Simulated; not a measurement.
## Li2GePbS4: consecutive steps of a trajectory

Method: DFT PBE, scalar-relativistic, plane waves, PAW. Settings: plane waves to 420 eV, k-mesh 2×2×2 (shifted by 0.5, 0.5, 0.5 steps), Fermi–Dirac smearing 0.1 eV. The mesh is coarse. Spin–orbit coupling is left out, which can shift energies with elements as heavy as these. No spin polarisation.

16 atoms, starting at 1.04 times the perfect crystal's volume (space group I-42m, the cell as given, not relaxed at this level); constant energy, velocities drawn at 1200 K, fixed cell; 41 steps of 1.5 fs. The run is short and not equilibrated.

Positions in Å, velocities in 0.01 Å/fs, forces in eV/Å; dE is the potential energy from the first frame shown.

```xyz
16
Lattice="6.6082 0.0000 0.0000 0.0000 6.6082 0.0000 0.0000 0.0000 7.8624" Properties=species:S:1:pos:R:3:v100:R:3:forces:R:3 pbc="T T T" time_fs=42.00 dE_eV=0.0000 T_K=479
Li   -0.0512    3.2744    1.8128   -0.0736   -0.7361    0.3802   -0.0907   -0.1237    0.2888
Li    3.4438    0.0646    5.2403    1.4503   -0.7870   -0.1324   -0.0001    0.0040    0.4877
Li    3.0733   -0.0596    1.8146   -0.0212    1.2172   -0.1697    0.2806    0.0078    0.1362
Li   -0.0715    3.1375    6.2342    0.8516   -0.7237    0.0012    0.1670   -0.0271   -0.3729
Ge    0.0356    0.0504    4.0207   -0.2314    0.0890   -0.0556   -0.3040    0.0472   -0.9206
Ge    3.1938    3.3998    0.1120   -0.5287   -0.0833    0.3756   -0.2549   -1.3300   -0.3982
Pb   -0.0019   -0.0024    0.0025   -0.0142    0.0107    0.0318   -0.1796    0.1389    0.3026
Pb    3.3686    3.3018    3.8700    0.1574   -0.0116   -0.1595    0.0554   -0.0302   -0.0549
S     1.8907    1.8332    1.3499    0.0582    0.5729   -0.2922    0.3138    1.6763   -0.6700
S     5.5855    5.3152    5.5111    0.3423    0.5159    0.2259   -0.6788    0.4789   -0.8442
S     5.2028    1.2251    2.5614   -0.0355   -0.6060    0.4133    0.2330   -0.4389    0.9485
S     2.0048    4.3413    6.3329   -0.1083   -0.1274   -0.2961    0.1780    0.8477    0.9499
S     1.4606    1.5232    4.8912    0.1392    0.6726   -0.1789   -0.7014   -0.7209    0.7166
S     4.4301    4.6676    1.4439   -0.1416    0.1507    0.3016    0.3080   -0.0821   -0.4731
S     1.1535    5.2818    2.6383   -0.2419   -0.4302   -0.1630    0.2094   -0.2377    0.0282
S     4.5164    1.9866    6.7788    0.3066   -0.5327    0.0724    0.4645   -0.2103   -0.1245
16
Lattice="6.6082 0.0000 0.0000 0.0000 6.6082 0.0000 0.0000 0.0000 7.8624" Properties=species:S:1:pos:R:3:v100:R:3:forces:R:3 pbc="T T T" time_fs=43.50 dE_eV=-0.0165 T_K=487
Li   -0.0524    3.2631    1.8189   -0.0942   -0.7591    0.4400   -0.1067   -0.0968    0.2848
Li    3.4655    0.0528    5.2391    1.4446   -0.7815   -0.0313   -0.0542    0.0488    0.4819
Li    3.0734   -0.0413    1.8123    0.0381    1.2107   -0.1403    0.2875   -0.0699    0.1453
Li   -0.0585    3.1266    6.2336    0.8820   -0.7285   -0.0764    0.1250   -0.0185   -0.3718
Ge    0.0320    0.0517    4.0197   -0.2361    0.0900   -0.0738   -0.1653    0.0510   -0.9008
Ge    3.1858    3.3984    0.1175   -0.5325   -0.1094    0.3666   -0.1256   -1.2865   -0.4978
Pb   -0.0022   -0.0023    0.0030   -0.0155    0.0116    0.0339   -0.1876    0.1244    0.2988
Pb    3.3710    3.3016    3.8676    0.1578   -0.0118   -0.1598    0.0509   -0.0215   -0.0349
S     1.8917    1.8423    1.3453    0.0712    0.6474   -0.3214    0.2626    1.6226   -0.6248
S     5.5904    5.3231    5.5142    0.3116    0.5359    0.1884   -0.6800    0.4058   -0.8186
S     5.2024    1.2159    2.5680   -0.0256   -0.6244    0.4550    0.2036   -0.3783    0.8984
S     2.0032    4.3397    6.3287   -0.0991   -0.0892   -0.2525    0.2298    0.8428    0.9856
S     1.4624    1.5330    4.8888    0.1068    0.6377   -0.1475   -0.7348   -0.8251    0.6724
S     4.4280    4.6699    1.4483   -0.1284    0.1465    0.2792    0.2757   -0.1015   -0.5172
S     1.1499    5.2752    2.6359   -0.2324   -0.4393   -0.1609    0.2109   -0.1683    0.0622
S     4.5211    1.9785    6.7799    0.3263   -0.5404    0.0682    0.4082   -0.1292   -0.0636
16
Lattice="6.6082 0.0000 0.0000 0.0000 6.6082 0.0000 0.0000 0.0000 7.8624" Properties=species:S:1:pos:R:3:v100:R:3:forces:R:3 pbc="T T T" time_fs=45.00 dE_eV=-0.0307 T_K=494
Li   -0.0540    3.2516    1.8260   -0.1181   -0.7764    0.4989   -0.1224   -0.0686    0.2800
Li    3.4871    0.0411    5.2393    1.4278   -0.7668    0.0686   -0.1074    0.0920    0.4762
Li    3.0744   -0.0233    1.8104    0.0984    1.1886   -0.1092    0.2906   -0.1425    0.1530
Li   -0.0451    3.1156    6.2319    0.9036   -0.7314   -0.1535    0.0821   -0.0099   -0.3677
Ge    0.0285    0.0531    4.0184   -0.2380    0.0910   -0.0915   -0.0265    0.0477   -0.8776
Ge    3.1778    3.3966    0.1230   -0.5336   -0.1344    0.3557    0.0084   -1.2266   -0.5975
Pb   -0.0024   -0.0021    0.0035   -0.0169    0.0124    0.0360   -0.1948    0.1085    0.2940
Pb    3.3734    3.3015    3.8652    0.1581   -0.0119   -0.1599    0.0448   -0.0118   -0.0136
S     1.8929    1.8526    1.3402    0.0818    0.7190   -0.3484    0.2067    1.5513   -0.5705
S     5.5949    5.3313    5.5167    0.2810    0.5525    0.1521   -0.6769    0.3291   -0.7892
S     5.2021    1.2064    2.5751   -0.0172   -0.6400    0.4942    0.1701   -0.3124    0.8414
S     2.0018    4.3387    6.3253   -0.0876   -0.0513   -0.2073    0.2793    0.8373    1.0158
S     1.4638    1.5423    4.8868    0.0729    0.5984   -0.1182   -0.7640   -0.9192    0.6274
S     4.4262    4.6720    1.4523   -0.1167    0.1415    0.2549    0.2444   -0.1226   -0.5601
S     1.1465    5.2686    2.6335   -0.2229   -0.4454   -0.1574    0.2116   -0.0995    0.0956
S     4.5261    1.9704    6.7809    0.3435   -0.5445    0.0666    0.3540   -0.0527   -0.0072
16
Lattice="6.6082 0.0000 0.0000 0.0000 6.6082 0.0000 0.0000 0.0000 7.8624" Properties=species:S:1:pos:R:3:v100:R:3:forces:R:3 pbc="T T T" time_fs=46.50 dE_eV=-0.0421 T_K=500
Li   -0.0560    3.2398    1.8339   -0.1452   -0.7876    0.5567   -0.1374   -0.0393    0.2742
Li    3.5084    0.0298    5.2411    1.3998   -0.7433    0.1672   -0.1605    0.1337    0.4702
Li    3.0764   -0.0057    1.8090    0.1588    1.1520   -0.0767    0.2892   -0.2087    0.1589
Li   -0.0314    3.1046    6.2290    0.9162   -0.7325   -0.2295    0.0386   -0.0007   -0.3607
Ge    0.0249    0.0545    4.0169   -0.2372    0.0918   -0.1087    0.1121    0.0369   -0.8503
Ge    3.1698    3.3944    0.1282   -0.5321   -0.1581    0.3428    0.1475   -1.1496   -0.6983
Pb   -0.0027   -0.0019    0.0041   -0.0182    0.0131    0.0380   -0.2012    0.0914    0.2882
Pb    3.3757    3.3013    3.8628    0.1584   -0.0120   -0.1600    0.0370   -0.0013    0.0089
S     1.8942    1.8639    1.3348    0.0898    0.7870   -0.3727    0.1455    1.4603   -0.5060
S     5.5989    5.3397    5.5188    0.2506    0.5655    0.1172   -0.6690    0.2492   -0.7560
S     5.2019    1.1967    2.5828   -0.0104   -0.6525    0.5308    0.1321   -0.2410    0.7773
S     2.0006    4.3382    6.3225   -0.0739   -0.0136   -0.1609    0.3261    0.8311    1.0401
S     1.4646    1.5509    4.8852    0.0379    0.5550   -0.0909   -0.7881   -1.0033    0.5817
S     4.4245    4.6741    1.4559   -0.1063    0.1354    0.2287    0.2147   -0.1453   -0.6012
S     1.1432    5.2619    2.6312   -0.2133   -0.4484   -0.1523    0.2114   -0.0322    0.1282
S     4.5314    1.9622    6.7819    0.3583   -0.5452    0.0674    0.3019    0.0188    0.0447
16
Lattice="6.6082 0.0000 0.0000 0.0000 6.6082 0.0000 0.0000 0.0000 7.8624" Properties=species:S:1:pos:R:3:v100:R:3:forces:R:3 pbc="T T T" time_fs=48.00 dE_eV=-0.0502 T_K=504
Li   -0.0584    3.2280    1.8427   -0.1753   -0.7927    0.6132   -0.1515   -0.0090    0.2676
Li    3.5291    0.0188    5.2444    1.3608   -0.7112    0.2647   -0.2140    0.1741    0.4641
Li    3.0792    0.0113    1.8081    0.2184    1.1023   -0.0432    0.2827   -0.2673    0.1626
Li   -0.0176    3.0936    6.2250    0.9197   -0.7316   -0.3037   -0.0051    0.0097   -0.3507
Ge    0.0214    0.0559    4.0152   -0.2336    0.0924   -0.1253    0.2504    0.0182   -0.8180
Ge    3.1618    3.3918    0.1332   -0.5277   -0.1801    0.3279    0.2926   -1.0549   -0.8015
Pb   -0.0030   -0.0017    0.0047   -0.0197    0.0137    0.0400   -0.2066    0.0731    0.2814
Pb    3.3781    3.3011    3.8604    0.1586   -0.0119   -0.1598    0.0273    0.0101    0.0325
S     1.8955    1.8762    1.3291    0.0948    0.8504   -0.3938    0.0782    1.3480   -0.4299
S     5.6024    5.3483    5.5203    0.2207    0.5749    0.0839   -0.6561    0.1662   -0.7194
S     5.2018    1.1868    2.5910   -0.0054   -0.6617    0.5642    0.0893   -0.1642    0.7058
S     1.9996    4.3382    6.3205   -0.0582    0.0237   -0.1135    0.3696    0.8240    1.0583
S     1.4649    1.5589    4.8841    0.0019    0.5080   -0.0657   -0.8059   -1.0772    0.5352
S     4.4230    4.6761    1.4591   -0.0973    0.1283    0.2007    0.1869   -0.1693   -0.6399
S     1.1401    5.2551    2.6289   -0.2038   -0.4483   -0.1458    0.2105    0.0332    0.1599
S     4.5369    1.9540    6.7829    0.3708   -0.5429    0.0705    0.2517    0.0853    0.0920
16
Lattice="6.6082 0.0000 0.0000 0.0000 6.6082 0.0000 0.0000 0.0000 7.8624" Properties=species:S:1:pos:R:3:v100:R:3:forces:R:3 pbc="T T T" time_fs=49.50 dE_eV=-0.0543 T_K=507
Li   -0.0612    3.2161    1.8523   -0.2083   -0.7913    0.6682   -0.1645    0.0218    0.2600
Li    3.5492    0.0085    5.2491    1.3105   -0.6708    0.3608   -0.2680    0.2133    0.4577
Li    3.0829    0.0274    1.8077    0.2762    1.0414   -0.0091    0.2709   -0.3174    0.1639
Li   -0.0038    3.0827    6.2199    0.9142   -0.7283   -0.3754   -0.0486    0.0217   -0.3374
Ge    0.0179    0.0572    4.0132   -0.2272    0.0925   -0.1413    0.3880   -0.0086   -0.7800
Ge    3.1540    3.3890    0.1380   -0.5204   -0.1999    0.3108    0.4444   -0.9418   -0.9085
Pb   -0.0033   -0.0015    0.0053   -0.0211    0.0141    0.0420   -0.2110    0.0538    0.2736
Pb    3.3805    3.3009    3.8580    0.1588   -0.0118   -0.1595    0.0157    0.0224    0.0571
S     1.8970    1.8894    1.3230    0.0967    0.9082   -0.4112    0.0040    1.2130   -0.3413
S     5.6055    5.3570    5.5213    0.1915    0.5805    0.0523   -0.6380    0.0807   -0.6796
S     5.2017    1.1768    2.5997   -0.0024   -0.6672    0.5943    0.0411   -0.0820    0.6268
S     1.9989    4.3389    6.3191   -0.0406    0.0608   -0.0655    0.4091    0.8159    1.0700
S     1.4647    1.5662    4.8833   -0.0347    0.4579   -0.0426   -0.8167   -1.1413    0.4881
S     4.4216    4.6780    1.4619   -0.0894    0.1201    0.1710    0.1615   -0.1942   -0.6758
S     1.1371    5.2484    2.6268   -0.1943   -0.4454   -0.1379    0.2088    0.0960    0.1905
S     4.5425    1.9459    6.7840    0.3810   -0.5377    0.0756    0.2033    0.1467    0.1348
16
Lattice="6.6082 0.0000 0.0000 0.0000 6.6082 0.0000 0.0000 0.0000 7.8624" Properties=species:S:1:pos:R:3:v100:R:3:forces:R:3 pbc="T T T" time_fs=51.00 dE_eV=-0.0539 T_K=506
Li   -0.0646    3.2042    1.8627   -0.2438   -0.7836    0.7215   -0.1759    0.0527    0.2514
Li    3.5684   -0.0013    5.2552    1.2489   -0.6223    0.4555   -0.3231    0.2514    0.4510
Li    3.0875    0.0425    1.8078    0.3309    0.9709    0.0249    0.2536   -0.3586    0.1626
Li    0.0098    3.0718    6.2137    0.8995   -0.7223   -0.4440   -0.0915    0.0360   -0.3207
Ge    0.0145    0.0586    4.0109   -0.2181    0.0919   -0.1564    0.5248   -0.0436   -0.7358
Ge    3.1462    3.3858    0.1426   -0.5099   -0.2174    0.2916    0.6038   -0.8101   -1.0203
Pb   -0.0036   -0.0013    0.0059   -0.0226    0.0144    0.0438   -0.2144    0.0335    0.2648
Pb    3.3829    3.3007    3.8557    0.1588   -0.0116   -0.1590    0.0022    0.0354    0.0827
S     1.8984    1.9034    1.3167    0.0950    0.9594   -0.4243   -0.0784    1.0546   -0.2390
S     5.6081    5.3657    5.5218    0.1632    0.5821    0.0226   -0.6146   -0.0070   -0.6371
S     5.2017    1.1668    2.6088   -0.0018   -0.6690    0.6207   -0.0127    0.0055    0.5405
S     1.9984    4.3401    6.3185   -0.0214    0.0974   -0.0171    0.4442    0.8065    1.0752
S     1.4639    1.5727    4.8828   -0.0716    0.4052   -0.0216   -0.8195   -1.1960    0.4401
S     4.4203    4.6797    1.4643   -0.0826    0.1108    0.1397    0.1386   -0.2196   -0.7085
S     1.1342    5.2418    2.6248   -0.1850   -0.4397   -0.1286    0.2064    0.1558    0.2197
S     4.5483    1.9379    6.7852    0.3892   -0.5298    0.0826    0.1566    0.2034    0.1731
```

What is the next frame?

```xyz
16
Lattice="6.6082 0.0000 0.0000 0.0000 6.6082 0.0000 0.0000 0.0000 7.8624" Properties=species:S:1:pos:R:3:v100:R:3:forces:R:3 pbc="T T T" time_fs=52.50 dE_eV=-0.0483 T_K=503
Li   -0.0686    3.1926    1.8739   -0.2815   -0.7694    0.7729   -0.1856    0.0835    0.2419
Li    3.5866   -0.0102    5.2627    1.1757   -0.5660    0.5489   -0.3789    0.2883    0.4441
Li    3.0928    0.0565    1.8084    0.3814    0.8927    0.0584    0.2310   -0.3908    0.1586
Li    0.0232    3.0610    6.2065    0.8761   -0.7130   -0.5088   -0.1337    0.0532   -0.3006
Ge    0.0114    0.0600    4.0085   -0.2063    0.0906   -0.1705    0.6605   -0.0868   -0.6848
Ge    3.1387    3.3824    0.1468   -0.4962   -0.2320    0.2701    0.7714   -0.6601   -1.1381
Pb   -0.0039   -0.0011    0.0066   -0.0241    0.0146    0.0456   -0.2168    0.0125    0.2552
Pb    3.3853    3.3006    3.8533    0.1588   -0.0113   -0.1583   -0.0132    0.0492    0.1090
S     1.8998    1.9182    1.3103    0.0894    1.0029   -0.4325   -0.1700    0.8726   -0.1224
S     5.6104    5.3744    5.5220    0.1361    0.5798   -0.0051   -0.5862   -0.0962   -0.5923
S     5.2017    1.1568    2.6183   -0.0037   -0.6666    0.6430   -0.0723    0.0980    0.4469
S     1.9982    4.3418    6.3186   -0.0006    0.1335    0.0315    0.4743    0.7957    1.0737
S     1.4625    1.5783    4.8826   -0.1085    0.3502   -0.0029   -0.8138   -1.2416    0.3914
S     4.4191    4.6813    1.4661   -0.0768    0.1003    0.1071    0.1184   -0.2451   -0.7373
S     1.1315    5.2352    2.6229   -0.1757   -0.4314   -0.1181    0.2036    0.2123    0.2475
S     4.5542    1.9300    6.7865    0.3952   -0.5194    0.0912    0.1113    0.2554    0.2071
```

Wall times with 16 atoms in the input: PBE single point, 2.5 s; PBE dynamics run, 59 s. They ran on 4 threads (processor not recorded). Launch command: `dft run input.yaml --threads 4 --pin off --max-ram 5120MiB --backend cpu --events-out ev --progress --plain --runs-dir out`. This isn't a like-for-like benchmark. The program was a development build.
